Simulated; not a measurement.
Wanted: the native input for a run.

| Item | Value |
| --- | --- |
| Task | single point |
| Functional | PBE |
| Potentials or basis | all-electron LAPW, scalar-relativistic |
| Cutoff | 210 eV (chosen from the basis error) |
| Basis error allowed | 0.001 eV/atom |
| k mesh | 7 × 7 × 4 |
| Occupations | fermi-dirac, width 0.05 eV |
| Spin | no spin polarisation |

MgTe:

```xyz
4
Lattice="4.5200 0.0000 0.0000 -2.2600 3.9144 0.0000 0.0000 0.0000 7.3300" Properties=species:S:1:pos:R:3 pbc="T T T"
Te    2.2600    1.3048    6.4870
Te    0.0000    2.6096    2.8220
Mg    2.2600    1.3048    3.6650
Mg    0.0000    2.6096    0.0000
```

These files were run (other wordings do the same):

input.yaml

```yaml
crystal:
  lattice:
    - [4.52, 0.0, 0.0]
    - [-2.26, 3.9144348251, 0.0]
    - [0.0, 0.0, 7.33]
  atoms:
    - { symbol: Te, position: [0.6666666667, 0.3333333333, 0.885] }
    - { symbol: Te, position: [0.3333333333, 0.6666666667, 0.385] }
    - { symbol: Mg, position: [0.6666666667, 0.3333333333, 0.5] }
    - { symbol: Mg, position: [0.3333333333, 0.6666666667, 0.0] }
kpoints:
  mp_grid: { grid: [7, 7, 4] }
scf:
  occupations: { method: fermi_dirac, width: 0.05 }
hamiltonian:
  xc: pbe
  pseudopotentials: { kind: all_electron, lapw: { basis_error: 0.001 } }
output:
  forces: true
  stress: true
  eigenvalues: true
  populations: true
```

Potentials or basis: all-electron LAPW, scalar-relativistic.

The run is started by

```bash
$ dft run input.yaml --threads 2 --pin off --max-ram 6144MiB --backend cpu --events-out ev --progress --plain --runs-dir out
```

It gave:

| Quantity | Value |
| --- | --- |
| Pressure | 2.4 GPa |
| Largest force | 0.234 eV/Å |
| Band gap on the k mesh | 2.56 eV, direct |
| Loewdin charges | Te -1.18; Mg +1.33 e |

Caveat: the atomic charges don't sum to the cell's charge; spin-orbit coupling is left out, which moves the levels of the heavy elements.

It took 43 s on 2 threads of Intel(R) Xeon(R) Processor @ 2.50GHz (Skylake/Cascade Lake), with other jobs on the host, peak memory 0.42 GiB.
